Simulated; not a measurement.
## CsHgCl₃: enthalpy against pressure

CsHgCl₃, Pm-3m, a = 5.269 Å. The structure is a COD entry; whether it is the stable form wasn't checked. The program: PBEsol, PAW, 420 eV, Γ-centred 8×8×8 mesh on 5 atoms, Gaussian smearing 0.10 eV; no spin polarisation. Cell and atoms are relaxed at each pressure, and no other structure is tried, so the rows at high pressure may lie past a change of phase. y is the enthalpy over the state at zero pressure; there V0 = 29.262 Å³/atom. The pressures are the targets, met within 0.08 GPa.

| P (GPa) | y (eV/atom) |
| --- | --- |
| -3.0 | -0.5779 |
| 0.0 | 0.0000 |
| 3.0 | 0.5272 |
| 8.0 | ? |
| 15.0 | 2.3863 |
| 30.0 | 4.4123 |
| 60.0 | 7.9609 |

Task: Fit y = c1 P + c2 P² + c3 P³ to the other rows, say what c1 and c2 mean, and predict the missing value.

Result: Least squares on the rows shown. y = 0.17845 P − 0.0013473 P² + 9.7436×10⁻⁶ P³. Since dH/dP = V, c1 is V0: 0.17845 eV/GPa × 160.2 = 28.588 Å³ against 29.262; c2 = −V0/(2B0) gives B0 = 66 GPa, where a Birch–Murnaghan fit to the volumes of the same runs (not shown) gives 34 GPa: a cubic over this range folds the higher terms into c2. Above P = −c2/(3 c3) = 46 GPa the cubic's slope, the volume, would rise with pressure, so the form fails there. At P = 8.0 the fit asked for gives 1.3464 eV/atom. The run gave 1.3394 eV/atom, so the fit is 0.0070 eV/atom too high, within the rms miss on the fitted rows (0.0167 eV/atom).

Spin–orbit coupling is left out, which can shift energies with elements as heavy as these.

Symmetry holds off the tilts and polar distortions that many cubic perovskites undergo.

Cost: 7 of the runs behind this (inputs of 5 atoms) took 9.4 to 36 s of wall time each (median 26 s), on one thread of Intel Xeon 6975P-C (Granite Rapids) or Intel Xeon Platinum 8488C (Sapphire Rapids). Among them: PBEsol cell relaxation, 9.4 s. Launch command: `dft run input.yaml --threads 1 --pin off --max-ram 2560MiB --backend cpu --events-out ev --progress --plain --runs-dir out`. The hosts were shared, so the times are rough. The program was a development build.
